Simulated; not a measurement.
# Formation energy of TiSb₂

The computed numbers are results of PBE, scalar-relativistic (no spin polarisation) in a plane-wave PAW code at 420 eV, 6×6×6 k-mesh, Gaussian smearing of 0.05 eV; PAW files: the program's generated set soft_2.

The chain of runs began from a measured cell (COD), expanded in volume.

The structure is tetragonal, space group I4/mcm (No. 140). Conventional cell: a = 6.740 Å, b = 6.740 Å, c = 5.778 Å, α = 90.00°, β = 90.00°, γ = 90.00°. Ti (site symmetry 422) has 2 Ti at 2.89 Å and 8 Sb at 2.94 Å as nearest neighbours. Sb (site symmetry m2m) has 1 Sb at 2.91 Å and 4 Ti at 2.94 Å as nearest neighbours. (Shells end 15 % past the nearest neighbour.)

The elements were computed in their standard states with the same datasets, cutoff and functional. Total energies depend on the potentials used, so only differences within one code and one set of settings carry meaning.

Energy of the relaxed cell (6 atoms, smearing extrapolated to zero): -30939.628 eV. Elements, in eV/atom: Ti -2499.667, Sb -6484.489.

Q: What is the formation energy?

A: [-30939.628 − (2 × -2499.667 + 4 × -6484.489)] / 6 = -0.39 eV/atom, or -38 kJ per mole of atoms.

The value is for 0 K, without zero-point energy. A negative value shows stability against the elements alone, not against other compounds or structures.

Scalar-relativistic only: spin–orbit splittings of the heavy atoms' levels are missing.

Time and hardware: the PBE single point behind this (6 atoms in its input) took 18 s on 4 threads of Intel Xeon 6975P-C (Granite Rapids), with a peak memory of 0.9 GiB. Command: `dft run input.yaml --threads 4 --pin off --max-ram 7168MiB --backend cpu --events-out ev --progress --plain --runs-dir out`. The host was shared with other jobs. The program was a development build.
